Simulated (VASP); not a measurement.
Mn3AgN:

```
CELL_PARAMETERS angstrom
4.01950 0.00000 0.00000
0.00000 4.01950 0.00000
0.00000 0.00000 4.01950
ATOMIC_POSITIONS crystal
Ag 0.00000 0.00000 0.00000
Mn 0.50000 0.50000 0.00000
Mn 0.50000 0.00000 0.50000
Mn 0.00000 0.50000 0.50000
N 0.50000 0.50000 0.50000
```

Base run:

* Program: VASP 6.6.1
* Functional: AM05
* Potentials or basis: VASP PAW PBE potentials, release 64 (Ag, Mn_pv, N)
* Cutoff: 520 eV
* k mesh: 5 × 5 × 5
* Occupations: fermi-dirac, width 0.05 eV
* Spin: collinear spin, ferromagnetic start
* Starting moments: [0.0, 4.0, 4.0, 4.0, 0.0] μB

Its results: net moment 9.72 μB per cell.

Q: The run is repeated on the same cell with these changes: functional from AM05 to PBE. What comes out?

A: Net moment 9.91 μB per cell.

Caveats: only a ferromagnetic start was run, and an antiferromagnetic order may lie lower in energy.

Wall times with 5 atoms in the input: PBE band structure, 1.9 min; AM05 band structure, 2 min. They ran on one MPI rank of AMD EPYC 9R45 (Zen 5). The times give a sense of scale, and aren't a controlled comparison. The hosts were shared, so the times are rough.
